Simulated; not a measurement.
Computed with an electronic-structure code, not measured. Plane-wave DFT: an element X is put into a periodic supercell of the crystal below and the atoms relax. X is one of the candidates, and is told by the neutral defect's formation energy over the elements (uncorrected), its moments where the run had spin, and its relaxed neighbours, eight at most.

```
cell
1.0
    -2.4909    2.4909    3.6677
     2.4909   -2.4909    3.6677
     2.4909    2.4909   -3.6677
Si O
2 4
Direct
  0.0000 0.0000 0.0000
  0.7500 0.2500 0.5000
  0.3750 0.2214 0.3464
  0.9714 0.6250 0.8464
  0.7786 0.1250 0.1536
  0.8750 0.0286 0.6536
```

host atoms in supercell: 24
functional: PBEsol
wave cutoff: 420 eV
k mesh: 2, 2, 2
k shift: 0.5, 0.5, 0.5 mesh steps
gaussian smearing: 0.02 eV
start displacement: 0 angstrom
electrons started on: no chosen atoms
candidate elements: Li, Sc, Br, Sr, Hf, Bi
found formation energy: 7.556 eV
found moment change of cell: 1 muB
found absolute moment of cell: 1.09 muB
found largest move from host sites: 0.641 angstrom
found added atom moment: 0.09 muB

| supercell vector | supercell times a (host cell vectors) | supercell times b (host cell vectors) | supercell times c (host cell vectors) |
| --- | --- | --- | --- |
| A | 1 | 1 | 2 |
| B | -1 | 1 | 0 |
| C | -1 | -1 | 0 |

```
change element  change kind  change place a (host cell vectors)  change place b (host cell vectors)  change place c (host cell vectors)
             X        on Si                                   0                                   0                                   1
```

| found neighbour element | found neighbour distance (angstrom) |
| --- | --- |
| O | 2.095 |
| O | 2.095 |
| O | 2.095 |
| O | 2.095 |

Problem. Which element is X?

Solution. Bi.

Caveats: the atoms kept the symmetry of the start, so a distorted state could lie lower; the supercell is small.

Time and hardware: 5 timed runs behind this took 0.94 to 25 s of wall time each (median 6 s), on 8 threads of Arm Neoverse V2. Among them: PBEsol single point (24 atoms), 0.94 s; PBEsol cell relaxation (6 atoms), 6 s; PBEsol relaxation (24 atoms), 13 s; PBEsol phonon run, 25 s. Launch command: `dft run input.yaml --threads 8 --pin off --max-ram 16384MiB --backend cpu --events-out ev --progress --plain --runs-dir out`. The times give a sense of scale, and aren't a controlled comparison. The machines were shared, and the program was a development build.
